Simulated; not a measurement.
Two runs on LiIn

Structure from Materials Project entry mp-22460 (possibly hypothetical), not relaxed further.

First run: DFT, PBE, all-electron LAPW, scalar-relativistic.

Command: `dft run input.yaml --threads 1 --pin off --max-ram 4096MiB --backend cpu --events-out ev --progress --plain --runs-dir out` The run took 42 s on 1 thread of Intel(R) Xeon(R) Processor @ 2.50GHz (Skylake/Cascade Lake), on a shared host, peak memory 0.44 GiB.

```yaml
crystal:
  lattice:
    - [0.0, 3.4074951333, 3.4074951333]
    - [3.4074951333, 0.0, 3.4074951333]
    - [3.4074951333, 3.4074951333, 0.0]
  atoms:
    - { symbol: Li, position: [0.5, 0.5, 0.5] }
    - { symbol: Li, position: [0.75, 0.75, 0.75] }
    - { symbol: In, position: [0.0, 0.0, 0.0] }
    - { symbol: In, position: [0.25, 0.25, 0.25] }
kpoints:
  mp_grid: { grid: [9, 9, 9] }
  band_path:
    path:
      - [0.0, 0.0, 0.0]
      - [0.5, 0.0, 0.5]
      - [0.625, 0.25, 0.625]
      - [0.375, 0.375, 0.75]
      - [0.0, 0.0, 0.0]
      - [0.5, 0.5, 0.5]
      - [0.5, 0.25, 0.75]
      - [0.5, 0.0, 0.5]
    npoints: 5
scf:
  occupations: { method: fermi_dirac, width: 0.05 }
hamiltonian:
  xc: pbe
  pseudopotentials: { kind: all_electron, lapw: { basis_error: 0.001 } }
output:
  forces: true
  stress: true
  eigenvalues: true
```

Result: converged; pressure 1.33 GPa; no gap on the k mesh; 8 SCF iterations.

No spin–orbit coupling, which matters for the heavy atoms here.

The input is then changed:

```diff
@@ -10,5 +10,5 @@
     - { symbol: In, position: [0.25, 0.25, 0.25] }
 kpoints:
-  mp_grid: { grid: [9, 9, 9] }
+  mp_grid: { grid: [3, 3, 3] }
   band_path:
     path:
@@ -23,5 +23,5 @@
     npoints: 5
 scf:
-  occupations: { method: fermi_dirac, width: 0.05 }
+  occupations: { method: tetrahedron_uncorrected }
 hamiltonian:
   xc: pbe
```

(1) What does the second run give?

## Answers

(1) It converged; pressure 1.24 GPa; no gap on the k mesh; 9 SCF iterations.
